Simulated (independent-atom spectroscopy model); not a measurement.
## Cd₃SiO₅: electron backscattering and penetration

Material: Cd₃SiO₅, density 6.309 g/cm³ (from a DFT-relaxed cell). Monte Carlo simulation with 6000 electron tracks, free-atom Dirac elastic cross sections and the Joy-Luo stopping power; no straggling, secondaries or channelling.

Beam tilt 30° from the normal.

| beam (keV) | backscatter coefficient | mean exit energy / beam energy | depth holding 99 % of tracks (nm) | median deposition depth (nm) | radius holding 90 % of exits (nm) |
| --- | --- | --- | --- | --- | --- |
| 3 | 0.35 | 0.71 | 73 | 21 | 38 |
| 7 | 0.37 | 0.72 | 260 | 77 | 140 |
| 10 | 0.37 | 0.71 | 460 | 130 | 260 |

Run: 0.46 s of CPU time on 1 thread of Intel(R) Xeon(R) Processor @ 2.60GHz (shared host), peak memory 0.87 GiB.
